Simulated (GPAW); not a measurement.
A run of GPAW 26.7.0 is set up as follows.

File run.py:

```python
from ase import Atoms
from ase.dft.bandgap import bandgap
from ase.io import write
from ase.units import GPa
from ase.parallel import parprint
from gpaw import GPAW, PW

atoms = Atoms(['Pt', 'Pt', 'Mn'],
              cell=[[2.8584044518, 0.0, 0.0],
                    [-1.4292022259, 2.4754508696, 0.0],
                    [0.0, 0.0, 6.532504]],
              scaled_positions=[[0.668509, 0.349885, 0.315219],
                                [0.344933, 0.667978, 0.680705],
                                [-0.03084, -0.027615, -0.005846]],
              pbc=True)
atoms.set_initial_magnetic_moments([0.0, 0.0, 4.0])

calc = GPAW(mode=PW(600),
            xc='PBE',
            kpts={'size': (11, 11, 4), 'gamma': True},
            occupations={'name': 'fermi-dirac', 'width': 0.05},
            nbands=41,
            convergence={'density': 1e-05, 'energy': 1e-05},
            maxiter=150,
            txt='gpaw.txt')
atoms.calc = calc
energy = atoms.get_potential_energy()
forces = atoms.get_forces()
stress = atoms.get_stress()
calc.write('gs.gpw')
write('result.traj', atoms)
parprint(f'Energy: {energy:.6f} eV')
parprint('Forces (eV/A):')
parprint(forces.round(4))
parprint('Stress (GPa):', (stress / GPa).round(3))
parprint('Moments:', calc.get_magnetic_moments().round(3))
parprint('Fermi level:', round(calc.get_fermi_level(), 4), 'eV')
parprint(f'Gap: {bandgap(calc)[0]:.4f} eV, direct: {bandgap(calc, direct=True)[0]:.4f} eV')
```

Potentials or basis: GPAW PAW data sets (gpaw-data 1.2.1), pw.

Launch:

```console
$ OMP_NUM_THREADS=1 mpirun -n 4 gpaw python run.py
```

Problem. Predict the largest force.

Solution. 0.445 eV/Å.

Problem. What does it give for the band gap on the k mesh?

Solution. None (metal or under the smearing width).

Problem. Predict the pressure.

Solution. -0.1 GPa.

Problem. What does it give for the site moments?

Solution. Pt +0.31, +0.32; Mn +3.66 μB.

Stress tensor (GPa, compression positive):
```
-1.14  0.22  0.38
 0.22 -1.11 -0.05
 0.38 -0.05  1.89
```

The run has no spin-orbit coupling, so splittings on Pt are missing.

Time and hardware: a run of the PBE single point behind this (3 atoms in its input) needed 4.8 min on 4 MPI ranks of Intel Xeon Platinum 8259CL (Skylake/Cascade Lake). The host was shared, so the time is rough.
